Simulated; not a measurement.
A crystal relaxed with r2SCAN has space group P4/nmm:1 (No. 129) and a = 4.124 Å, c = 6.982 Å.

```tsv
atom	site	x	y	z
Sr	2c	0.5000	0.0000	0.2000
Cl	2c	0.5000	0.0000	0.6454
Xx	2a	0.0000	0.0000	0.0000
```

r2SCAN gives a direct gap of 6.51 eV at Γ. HSE06 gives a direct gap of 7.36 eV at Γ. The PBE gap is direct at Γ: 5.94 eV. Meshes: r2SCAN 6×6×4, HSE06 4×4×2, PBE 6×6×4. r2SCAN's ε∞ is 2.8 along x and y, 2.7 along z.

Task: Which element is Xx?
A. F
B. H
C. I
D. Br

Result: A. Xx is F: SrClF (started from an entry of an open crystallographic database). Sr has 4 F at 2.49 Å and 5 Cl at 3.11 Å; Cl has 5 Sr at 3.11 Å and 4 F at 3.22 Å; F has 4 Sr at 2.49 Å and 4 Cl at 3.22 Å.

Spin-unpolarised throughout; all numbers are computed.

The meshes of the hybrids are coarse, so their gaps aren't converged to the digits shown.

Cost: 6 of the runs behind this (inputs of 6 atoms) took 3.8 s to 1.9 min of wall time each (median 14 s), on 2 threads (processor not recorded). The program was a development build.
